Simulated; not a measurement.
# CaF$_{2}$: strain energy, fitted

CaF$_{2}$, Fm-3m, a = 5.512 Å. The program: PBE, PAW, 420 eV, Γ-centred 6×6×4 mesh on 6 atoms, Gaussian smearing 0.02 eV; no spin polarisation. Series: shear of c along a, cell held, atoms relaxed; x is the strain in per cent (engineering shear). The axes a, b, c are those of the computed cell (3.897, 3.897, 5.512 Å), along [1 1 0], [-1 1 0], [0 0 1] of the cell named above. y is the free energy over the unstrained cell, V0 = 13.954 Å³/atom. Symmetry makes y even in x.

| x (%) | y (meV/atom) |
| --- | --- |
| 0.0 | 0.00 |
| 2.0 | 0.52 |
| 4.0 | 2.00 |
| 6.0 | 4.46 |
| 8.0 | ? |
| 12.0 | 17.58 |

**Question.** Fit y = c2 x² + c4 x⁴ to the other rows, turn c2 into a modulus, and predict the missing energy.

**Answer.** Least squares on the rows shown. y = 0.12477 x² − 1.8673×10⁻⁵ x⁴. In eV per unit strain² c2 is 1.248; this is the shear stiffness (E = ½ C V0 γ²): 2 × 1.248 × 160.2 / (13.954) = 29 GPa. At x = 8.0 the fit asked for gives 7.91 meV/atom. The run gave 7.89 meV/atom, so the fit is 0.02 meV/atom too high, within twice the rms miss on the fitted rows (0.01 meV/atom).

Run times: 12 of the runs behind this (inputs of 6 atoms) took 3.5 to 26 s of wall time each (median 17 s), on one thread of Intel Xeon Platinum 8259CL (Skylake/Cascade Lake). The hosts were shared with other jobs. The program was a development build.
